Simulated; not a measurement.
Method: DFT PBE, scalar-relativistic, plane waves, PAW. Settings: cutoff 420 eV, Γ-centred meshes spaced at most about 0.3 Å⁻¹ (2π included), Gaussian smearing. No spin polarisation.

Each guess is relaxed in cell and atoms at zero pressure, on a coarse mesh first where it starts far from rest and then on a converged one. The steps can't lower the symmetry of the start, but it can rise. Energies are static (0 K, no zero-point motion).

Two unrelaxed guesses for SiO2:

A.

```cif
data_structure
_symmetry_space_group_name_H-M 'I-4m2'
_symmetry_Int_Tables_number 119
_cell_length_a 4.9903
_cell_length_b 4.9903
_cell_length_c 7.2453
_cell_angle_alpha 90.000
_cell_angle_beta 90.000
_cell_angle_gamma 90.000
_cell_volume 180.43
loop_
_atom_site_label
_atom_site_type_symbol
_atom_site_symmetry_multiplicity
_atom_site_Wyckoff_symbol
_atom_site_fract_x
_atom_site_fract_y
_atom_site_fract_z
_atom_site_occupancy
Si1 Si 2 b 0.50000 0.50000 0.00000 1
Si2 Si 2 d 0.50000 0.00000 0.25000 1
O1 O 8 i 0.50000 0.68773 0.13401 1
```

B.

```cif
data_structure
_symmetry_space_group_name_H-M 'Pnma'
_symmetry_Int_Tables_number 62
_cell_length_a 8.8462
_cell_length_b 2.6628
_cell_length_c 3.6189
_cell_angle_alpha 90.000
_cell_angle_beta 90.000
_cell_angle_gamma 90.000
_cell_volume 85.24
loop_
_atom_site_label
_atom_site_type_symbol
_atom_site_symmetry_multiplicity
_atom_site_Wyckoff_symbol
_atom_site_fract_x
_atom_site_fract_y
_atom_site_fract_z
_atom_site_occupancy
Si1 Si 4 c 0.63460 0.25000 0.97800 1
O1 O 4 c 0.80810 0.25000 0.19980 1
O2 O 4 c 0.44840 0.25000 0.77120 1
```

Question: Which guess leads to the lower structure, and by how much?

Answer: A ends lower, by 229 meV/atom. A: I-4m2 at 15.0 Å³/atom → Fd-3m (beta-cristobalite type) at 17.3 Å³/atom; B: Pnma at 7.1 Å³/atom → Pnma at 8.7 Å³/atom. Counting O atoms around Si (those within 1.25 times the shortest such distance or 1.15 times the sum of covalent radii), the end of A has Si 4 and the end of B has Si 6. End of A. Conventional cell: a = 7.461 Å. Si has 4 O at 1.62 Å; around O lie 2 Si at 1.62 Å. End of B. Conventional cell: a = 8.767 Å, b = 2.693 Å, c = 4.425 Å. Around Si lie 6 O at 1.78–1.86 Å; around O on its first site lie 3 Si at 1.79–1.80 Å; O on its second site has 3 Si at 1.78–1.86 Å.

Cells without such a test can be saddle points. Shaken at random and relaxed again, the end of A falls into a cell with space group Cc (No. 9), 15 meV/atom lower, so it is a saddle point or a shallow minimum. Neither end is the lowest form computed: that has space group I-42d (No. 122), is reached from a cell as deposited in COD and lies 16 meV/atom below the better end. Some candidate types were left out of the draw beforehand, so a known form may be missing.
